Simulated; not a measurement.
## CaIn: what symmetry allows forces and stress to be

```
Ca In
1.0
     3.75877   -0.00765    0.15373
    -0.00765    3.82192    0.00765
     0.15373    0.00765    3.75877
Ca In
1 1
Direct
  0.04584 0.00529 0.95416
  0.45416 0.49471 0.54584
```

All numbers below come from an electronic-structure code, DFT PBEsol, scalar-relativistic, plane waves, PAW.

Plane waves to 420 eV, a k mesh through Γ of 10×10×10 on the computed 2-atom cell and Gaussian smearing (0.10 eV); no spin polarisation.

This distorted cell has space group Cm, with 2 operations.

Q: Without a calculation: in which directions can each atom feel a force?

A: A force must be left unchanged by every operation that keeps its atom in place, so it lies in the space that those operations leave fixed. Atoms that the group maps onto each other feel forces of one size.
```csv
atom,site symmetry,operations at the site,equivalent to atom,allowed force (Cartesian)
Ca1,m,2,1,"in the plane normal to (0.71, 0.00, 0.71)"
In2,m,2,2,"in the plane normal to (0.71, 0.00, 0.71)"
```

That leaves 4 independent force components of 6, tied by 2 conditions that the forces sum to zero, so 2 remain. A relaxation in this cell that keeps the symmetry moves the atoms in these directions alone.

Q: And the stress tensor?

A: It must be invariant under the point group, which leaves 4 independent components: xx = zz. Further linear relations between components hold in this frame.

Q: Do the computed values obey this?

A: Yes. Forces (eV/Å):
```
Ca1 -1.417 -0.236  1.417
In2  1.417  0.236 -1.417
```

Stress (GPa, compression positive, xx yy zz yz xz xy): 3.14 5.74 3.14 -0.85 -5.83 0.85. The program imposes the same operations on density, forces and stress, so this confirms the analysis and is no independent test of the calculation.

Timing: the PBEsol single point behind this (2 atoms in its input) took 41 s of wall time on one thread (processor not recorded). Command: `dft run input.yaml --threads 1 --pin off --max-ram 1331MiB --backend cpu --events-out ev --progress --plain --runs-dir out`. The program was a development build.
